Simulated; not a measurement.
An input and the part of its output that reports the observables at the nuclei.

The start is a computed structure from the Materials Project (it need not be an observed phase).

```yaml
crystal:
  lattice:
    - [4.6554375016, 0.0, 0.0]
    - [-2.3277187508, 4.0317271421, 0.0]
    - [0.0, 0.0, 10.42318864]
  atoms:
    - { symbol: Hg, position: [0.31614153, 0.31614153, 0.0] }
    - { symbol: Hg, position: [0.0, 0.68385847, 0.6666666667] }
    - { symbol: Hg, position: [0.68385847, 0.0, 0.3333333333] }
    - { symbol: Te, position: [0.48557095, 0.48557095, 0.5] }
    - { symbol: Te, position: [0.0, 0.51442905, 0.1666666667] }
    - { symbol: Te, position: [0.51442905, 0.0, 0.8333333333] }
kpoints:
  mp_grid: { grid: [8, 8, 4] }
scf:
  occupations: { method: fermi_dirac, width: 0.01 }
hamiltonian:
  xc: pbe
  pseudopotentials: { kind: paw }
output:
  forces: true
  stress: true
  populations: true
  efg: { quadrupole_moments_barn: { Hg: 0.387 }, contact_densities: true }
relax:
  f_tol: 0.02
  max_steps: 60
```

```sh
dft run input.yaml --threads 1 --pin off --max-ram 3072MiB --backend cpu --events-out ev --progress --plain --runs-dir out
```

The run relaxes the ions first, and the block belongs to the relaxed positions.

Of the output, the block on the nuclei alone is shown; the set-up, the SCF iterations, energies, forces and stress are cut. One atom of each set with nearly equal values is shown.

```
--- PAW observables at the nuclei: V_zz in 10²¹ V/m², potentials from the cell's mean, atoms counted from 1 ---
  atom   1  Hg V_zz =   -38.296510   η = 0.1059   by run symmetry: allowed   C_q = -358.3641 MHz
            electrostatic potential = -16789.172949 V   contact ρ = 14129402.515154 e/Å³
  atom   4  Te V_zz =   -33.636871   η = 0.6802   by run symmetry: allowed
            electrostatic potential = -8648.311622 V   contact ρ = 1468748.176914 e/Å³
```

The relaxation (4 steps) took 2.1 min of wall time (2.1 min of CPU time) and 0.68 GiB at its peak, on 1 thread of Arm Neoverse V2 (aarch64; 8 cores open to the job, memory cap 3.0 GiB, no GPU), a shared host with a load of 0.6 a core.

Spin–orbit coupling is left out, which by the program's warning shifts gradients at and beside heavy atoms such as Hg by some per cent, and by up to a factor of two.
